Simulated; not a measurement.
**YAu at several levels of theory**

One geometry, relaxed with PBE, and single points on it; plane waves with PAW potentials, scalar-relativistic unless the row names spin-orbit coupling. No spin polarisation. Meshes are on the primitive cell of 2 atoms. Gaps are the least over mesh and band path; pressure is positive in compression. Smearing is Gaussian, 0.10 eV.

```xyz
2
Lattice="3.6045 0.0000 0.0000 0.0000 3.6045 0.0000 0.0000 0.0000 3.6045" Properties=species:S:1:pos:R:3 pbc="T T T"
Y     1.8022    1.8022    1.8022
Au    0.0000    0.0000    0.0000
```

| level | cutoff (eV) | k mesh | gap (eV) | pressure (GPa) | rough cost with bands (core-min) |
| --- | --- | --- | --- | --- | --- |
| PBE | 420 | 12×12×12 | 0 | 0.0 | 0.7 |

What do r2SCAN, PBE with spin-orbit coupling, PBEsol give on the same cell?

| level | cutoff (eV) | k mesh | gap (eV) | pressure (GPa) | rough cost with bands (core-min) |
| --- | --- | --- | --- | --- | --- |
| r2SCAN | 500 | 12×12×12 | 0 | -1.5 | 1.1 |
| PBE with spin-orbit coupling | 420 | 12×12×12 | 0 | -0.6 | 1.2 |
| PBEsol | 420 | 12×12×12 | 0 | -4.0 | 0.7 |

Spin-orbit coupling is left out except in a row that names it, which matters for the bands of heavy elements.

Hardware for the timed runs behind this: one thread of Intel Xeon at 2.5 GHz (Skylake/Cascade Lake). The hosts were shared, and the program was a development build.
